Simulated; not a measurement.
# Two inputs for Tl2S with Cu replacing Tl

Cell: a supercell of Tl2S (space group P-3m1) built from a COD entry (perhaps calculated rather than measured), with all atoms left at the host's positions.

```cif
data_structure
_symmetry_space_group_name_H-M 'P 1'
_symmetry_Int_Tables_number 1
_cell_length_a 8.1000
_cell_length_b 12.1500
_cell_length_c 12.1267
_cell_angle_alpha 90.000
_cell_angle_beta 90.000
_cell_angle_gamma 120.000
_cell_volume 1033.55
loop_
_atom_site_label
_atom_site_type_symbol
_atom_site_fract_x
_atom_site_fract_y
_atom_site_fract_z
_atom_site_occupancy
Cu1 Cu 0.16667 0.22222 0.36290 1
Tl2 Tl 0.16667 0.22222 0.86290 1
Tl3 Tl 0.16667 0.55556 0.36290 1
Tl4 Tl 0.16667 0.55556 0.86290 1
Tl5 Tl 0.16667 0.88889 0.36290 1
Tl6 Tl 0.16667 0.88889 0.86290 1
Tl7 Tl 0.66667 0.22222 0.36290 1
Tl8 Tl 0.66667 0.22222 0.86290 1
Tl9 Tl 0.66667 0.55556 0.36290 1
Tl10 Tl 0.66667 0.55556 0.86290 1
Tl11 Tl 0.66667 0.88889 0.36290 1
Tl12 Tl 0.66667 0.88889 0.86290 1
Tl13 Tl 0.33333 0.11111 0.13710 1
Tl14 Tl 0.33333 0.11111 0.63710 1
Tl15 Tl 0.33333 0.44444 0.13710 1
Tl16 Tl 0.33333 0.44444 0.63710 1
Tl17 Tl 0.33333 0.77778 0.13710 1
Tl18 Tl 0.33333 0.77778 0.63710 1
Tl19 Tl 0.83333 0.11111 0.13710 1
Tl20 Tl 0.83333 0.11111 0.63710 1
Tl21 Tl 0.83333 0.44444 0.13710 1
Tl22 Tl 0.83333 0.44444 0.63710 1
Tl23 Tl 0.83333 0.77778 0.13710 1
Tl24 Tl 0.83333 0.77778 0.63710 1
S25 S 0.00000 0.00000 0.00000 1
S26 S 0.00000 0.00000 0.50000 1
S27 S 0.00000 0.33333 0.00000 1
S28 S 0.00000 0.33333 0.50000 1
S29 S 0.00000 0.66667 0.00000 1
S30 S 0.00000 0.66667 0.50000 1
S31 S 0.50000 0.00000 0.00000 1
S32 S 0.50000 0.00000 0.50000 1
S33 S 0.50000 0.33333 0.00000 1
S34 S 0.50000 0.33333 0.50000 1
S35 S 0.50000 0.66667 0.00000 1
S36 S 0.50000 0.66667 0.50000 1
```

Atoms are numbered from 1 in the order listed; like atoms form one site, named after its first atom.

Reference run. Computed with an electronic-structure code: DFT, PBE, plane waves and PAW, scalar-relativistic, 420 eV cutoff, Γ-centred 3×2×2 k-points, Fermi–Dirac smearing 0.01 eV.

Problem. The input is changed as follows: `basis.ecutwfc`: not typed → 120 eV; `scf.max_iter`: not typed → 75. What happens to V_zz (10²¹ V/m²) and η?

Solution. 

```csv
site,atom,V_zz reference,η reference,V_zz changed,η changed
Cu,1,0.77,0.06,-1.68,0.15
Tl7,7,-10.41,0.05,-7.41,0.29
Tl12,12,-9.02,0.17,-6.94,0.22
Tl13,13,-9.50,0.10,-6.61,0.10
Tl15,15,-9.64,0.09,-6.85,0.08
Tl16,16,-9.71,0.18,-6.59,0.17
Tl19,19,-9.63,0.12,-6.78,0.10
Tl22,22,-10.61,0.06,-7.23,0.47
Tl24,24,-10.35,0.05,-7.16,0.42
S26,26,2.13,0.41,5.35,0.11
S28,28,2.23,0.51,5.28,0.13
S31,31,-1.58,0.18,-1.11,0.18
S32,32,-0.89,0.06,-0.43,0.71
S34,34,2.25,0.47,5.40,0.12
S35,35,1.40,0.82,1.08,0.20
```

The largest change of V_zz is on Tl22, from -10.61 to -7.23. In per cent, |V_zz| changes by -32 to -23 on Tl, +137 to +151 on S (all sites that start above 2). Where |V_zz| stays above 0.1 and the axes keep their order, η moves most on S32, from 0.06 to 0.71. On Tl15, Tl19, Tl13, S31 V_xx and V_yy change places (or their axes turn by over 50°), so the two values of η hide a larger change. V_zz changes sign on Cu (same axis). The table leaves out 21 of the 36 sites, with |V_zz| up to 10.15; their tensors move by 3.20 at most along any direction. The statements above cover all sites. At these positions the changed run has forces up to 1.8 eV/Å, so its atoms aren't at their own equilibrium. The changed run opens a gap. SCF iterations: 9 and 18. New warnings: cutoff below recommended, efg cores unanswered. The changed input holds a cutoff far too low, so its numbers aren't properties of the crystal.

On the reference run: The run isn't spin-polarised, and a state with spin may lie lower. The defect repeats with the cell of 36 atoms, so it feels its images: sites between two images don't show the values beside a lone defect, and zeros or small values of η there can come from the images' arrangement. S and Tl carry a gradient in the pure host already, so the values there aren't the defect's effect alone. The defect cell has no gap above 0.1 eV on its mesh, so the values can hang on the smearing and the k-mesh. Spin–orbit coupling is left out, which by the program's warning shifts gradients at and beside heavy atoms such as Tl by some per cent, and by up to a factor of two. The neighbours have not yet relaxed around the defect (largest force 0.91 eV/Å), so a real crystal will differ.

Timing: of two timed runs behind this (inputs of 36 atoms), the shorter needed 33 s of wall time and the longer 77 s, on 4 threads of Arm Neoverse V2. Launch command: `dft run input.yaml --threads 4 --pin off --max-ram 8192MiB --backend cpu --events-out ev --progress --plain --runs-dir out`. The machines were shared with other jobs. The program was a development build.
